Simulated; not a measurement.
## A sublattice moved along a line in CsCl

Computed with an electronic-structure code, DFT r2SCAN, scalar-relativistic, plane waves, PAW. Cutoff 500 eV, Γ-centred 6×6×6 k-points, Gaussian smearing of 0.05 eV. Spin–orbit coupling is left out, which matters for the heavy elements here. No spin polarisation. Energies are free energies at this smearing, counted from the undisturbed cell; pressure is positive in compression.

Reference structure (as given, not relaxed at this level; it stands at -0.1 GPa; this rock-salt form isn't the usual structure):

```xyz
2
Lattice="0.0000 3.5100 3.5100 3.5100 0.0000 3.5100 3.5100 3.5100 0.0000" Properties=species:S:1:pos:R:3 pbc="T T T"
Cs    0.0000    0.0000    0.0000
Cl    3.5100    3.5100    3.5100
```

Every Cl atom is moved by x along the Cartesian unit vector (0.577, 0.577, 0.577); the cell and all other atoms stay fixed.

```tsv
x (Å)	ΔE (meV/cell)	force along x on the moved atoms (eV/Å)	pressure (GPa)	gap on the mesh (eV)
-0.1000	5.0	0.10	0.0	5.47
-0.0500	1.3	0.05	-0.1	5.47
0.0000	0.0	0.00	-0.1	5.47
0.0125	0.1	-0.01	-0.1	5.47
0.0250	0.3	-0.03	-0.1	5.47
0.0375	0.7	-0.04	-0.1	5.47
0.0625	2.0	-0.06	-0.1	5.47
0.0750	2.8	-0.08	-0.1	5.47
0.0875	3.9	-0.09	0.0	5.47
```

By symmetry 0.1000 repeats -0.1000, -0.0750 repeats 0.0750, 0.0500 repeats -0.0500, -0.0250 repeats 0.0250 in energy, with the opposite slope along the path.

Timing: 9 of the runs behind this (r2SCAN single point; inputs of 2 atoms) took 4.6 to 12 s of wall time each (median 9.2 s), on one thread of Arm Neoverse V1. Launch command: `dft run input.yaml --threads 1 --pin off --max-ram 2560MiB --backend cpu --events-out ev --progress --plain --runs-dir out`. The hosts were shared with other jobs. The program was a development build.
